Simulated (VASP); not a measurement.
Runs of VASP 6.6.1 on HfPt. Symmetry: Pm-3m, No. 221, cubic system. The conventional cell has a = 3.335 Å, b = 3.335 Å, c = 3.335 Å, α = 90.00°, β = 90.00°, γ = 90.00°. Around Hf (site symmetry m-3m) lie 8 Pt at 2.89 Å. Pt (site symmetry m-3m) is surrounded by 8 Hf at 2.89 Å. 

```tsv
task	cell	cutoff (eV)	gap on the mesh (eV)	pressure (GPa)
single point	Pm-3m, 18.54 Å³/atom	520	none	-1.2
relaxation of cell and atoms	relaxed	600	none	0.0
single point	equal strain along all axes, cell held, atoms relaxed: +3.0 %	520	none	(a)
single point	equal strain along all axes, cell held, atoms relaxed: -4.5 %	520	none	31.7
```

Alike in all rows: level PBE; potentials or basis VASP PAW PBE potentials, release 64 (Hf_pv, Pt); no spin polarisation; k mesh 12 × 12 × 12; smearing gaussian 0.1 eV.

Problem. Estimate the missing entries.

Solution. (a) -13.9.

Caveats: so large a pressure means that the cell lies far from this level's equilibrium, or that cutoff or potentials fall short (some runs).

A k mesh can miss the band edges, and the runs leave out spin-orbit coupling on Hf, Pt.

A gap of «none» marks a metal or a gap under the smearing width.

Wall time of the runs with 2 atoms in the input: PBE single point (3 runs), 13 to 22 s each; PBE cell relaxation, 50 s. They ran on one MPI rank of Intel Xeon 6975P-C (Granite Rapids). Launch command: `mpirun -np 1 vasp_std > vasp.out`. This isn't a like-for-like benchmark. The hosts were shared with other jobs.
